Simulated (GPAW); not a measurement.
CaIn in GPAW: convergence with convergence criteria

CaIn:

```xyz
2
Lattice="3.8434 0.0000 0.0000 0.0000 3.8434 0.0000 0.0000 0.0000 3.8434" Properties=species:S:1:pos:R:3 pbc="T T T"
In    1.9217    1.9217    1.9217
Ca    0.0000    0.0000    0.0000
```

The cell comes from a database or a generator and needn't be the stable form of this composition.

| Item | Value |
| --- | --- |
| Program | GPAW 26.7.0 |
| Task | convergence study |
| Functional | LDA |
| Potentials or basis | the program's PAW data sets (release 1.2.1) made for this functional |
| Cutoff | 600 eV |
| Basis | pw |
| k mesh | 7 × 7 × 7 |
| Occupations | fermi-dirac, width 0.05 eV |
| Spin | no spin polarisation |

These are the settings of the first run; the series varies convergence criteria, with any setting tied to it.

Hardware: 1 thread of Intel(R) Xeon(R) Platinum 8259CL CPU @ 2.50GHz (Skylake/Cascade Lake), on a shared host.

| convergence criteria | energy less the tightest run, at zero smearing (meV/atom) | SCF cycles | CPU time (s) | peak memory (GiB) |
| --- | --- | --- | --- | --- |
| density=0.001 energy=0.01 eigenstates=0.0001 | 0.00 | 7 | 15 | 0.16 |
| default | 0.00 | 8 | 14 | 0.16 |
| density=1e-05 energy=1e-05 | 0.00 | 10 | 17 | 0.16 |
| density=1e-05 forces=0.0001 | 0.00 | 11 | 16 | 0.16 |
| density=1e-06 energy=1e-06 eigenstates=1e-10 | 0.00 | 11 | 18 | 0.16 |

Against the tightest run, the energy stays within 1 meV/atom from density=0.001 energy=0.01 eigenstates=0.0001 on. The tightest run that finished is the yardstick and may itself not be fully converged.
